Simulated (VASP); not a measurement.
The system is LaCoO3.

```
La Co O
1.0
     2.71067    1.56500    4.32848
    -2.71067    1.56500    4.32848
     0.00000   -3.13001    4.32848
La Co O
2 2 6
Direct
  0.25000 0.25000 0.25000
  0.75000 0.75000 0.75000
  0.00000 0.00000 0.00000
  0.50000 0.50000 0.50000
  0.19785 0.30215 0.75000
  0.75000 0.19785 0.30215
  0.30215 0.75000 0.19785
  0.80215 0.69785 0.25000
  0.25000 0.80215 0.69785
  0.69785 0.25000 0.80215
```

- Program: VASP 6.6.1
- Task: relaxation of cell and atoms
- Functional: PBE
- Potentials or basis: VASP PAW PBE potentials, release 64 (La, Co, O)
- Cutoff: 600 eV
- k mesh: 6 × 6 × 6
- Occupations: gaussian, width 0.03 eV
- Spin: collinear spin, ferromagnetic start
- Starting moments: [0.0, 0.0, 4.0, 4.0, 0.0, 0.0, 0.0, 0.0, 0.0, 0.0] μB
- Hubbard terms: Co d U = 3.3 eV

At the start: pressure 11.5 GPa; volume 11.02 Å³/atom.

Task: How do energy, volume and symmetry change on relaxing?

Result: Over 18 steps the energy falls by 39.8 meV/atom and the volume is 12.01 Å³/atom (+9.0 %); space group R-3c (No. 167, to 0.05 Å); moment 7.24 μB per cell.

Step by step:
```csv
step,energy change (eV),largest force (eV/Å),pressure (GPa),volume (Å³)
1,0.0000,0.0051,11.54,110.17
2,-0.2120,0.3192,-5.95,123.32
3,-0.3019,0.2633,0.05,118.63
4,-0.3018,0.2656,-0.25,118.80
5,-0.3201,0.2451,-0.51,119.08
6,-0.3613,0.1678,-1.17,119.92
7,-0.3933,0.0062,-1.23,121.61
8,-0.3494,0.2123,4.20,117.71
9,-0.3967,0.0294,-0.22,120.79
10,-0.3966,0.0329,-0.05,120.72
11,-0.3967,0.0314,-0.11,120.75
12,-0.3973,0.0178,-0.01,120.59
13,-0.3974,0.0095,-0.01,120.48
14,-0.3980,0.0135,0.04,120.34
15,-0.3981,0.0127,0.06,120.26
16,-0.3981,0.0085,-0.23,120.36
17,-0.3982,0.0031,-0.10,120.31
18,-0.3982,0.0088,0.08,120.12
```

Final structure:
```xyz
10
Lattice="2.8100 1.6223 4.3914 -2.8100 1.6223 4.3914 0.0000 -3.2447 4.3914" Properties=species:S:1:pos:R:3 pbc="T T T"
La    0.0000    0.0000    3.2935
La    0.0000    0.0000    9.8806
Co    0.0000    0.0000    0.0000
Co    0.0000    0.0000    6.5871
O    -0.3983   -1.6223    5.4892
O     1.6041    0.4662    5.4892
O    -1.2058    1.1561    5.4892
O     0.3983    1.6224    7.6849
O    -1.6041   -0.4662    7.6849
O     1.2058   -1.1561    7.6849
```

The PBE+U cell relaxation behind this (10 atoms in its input) took 46 min on 4 MPI ranks of Intel Xeon Platinum 8488C (Sapphire Rapids). Launch command: `mpirun -np 4 vasp_std > vasp.out`. The host was shared with other jobs.
